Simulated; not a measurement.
**Ionic part of the dielectric constant of AlAs at 22 GPa, mode by mode**

Level of theory: DFT PBE, scalar-relativistic, plane waves, PAW. Plane waves to 420 eV; Γ-centred k mesh 12×12×6; fixed occupations. No spin polarisation. Phonons by linear response, acoustic sum rule imposed.

Symmetry: P6_3mc, No. 186, hexagonal system. Conventional cell: a = 3.762 Å, b = 3.762 Å, c = 6.213 Å, α = 90.00°, β = 90.00°, γ = 120.00°. Around Al (site symmetry 3m) lie 4 As at 2.31 to 2.32 Å. As (site symmetry 3m) has 4 Al at 2.31 to 2.32 Å as nearest neighbours.

Other phases may be more stable at this pressure. The run warned that the force constants aren't converged on this k mesh, so the frequencies and all that is formed from them are rough.

The primitive cell has V = 76.14 Å³ and ε∞,zz = 9.225. Each polar mode adds Δε = (4.92064×10⁷/V)·S/ν² along z, with S its oscillator strength in e²/amu, ν in cm⁻¹ and V in Å³.

Question: From these modes, find each Δε and ε0,zz.
```tsv
ν (cm⁻¹)	S_zz (e²/amu)
436.3	0.4686
```

Answer:
```json
{"ν (cm⁻¹)": "436.3", "Δε": "1.59"}
```

The sum is 1.591, so ε0,zz = 10.82; the run's tensor has 10.82.

Question: Where do the longitudinal modes lie for a wave vector along z?

Answer: At 472 cm⁻¹. The Lyddane–Sachs–Teller product Π(ν_LO/ν_TO)² = 1.17 matches ε0/ε∞ = 1.17.

This wurtzite form isn't the usual stable structure of the compound at low pressure.

Cost: 1 run of about 8.5 core-minutes, on Arm Neoverse V1 (shared hosts).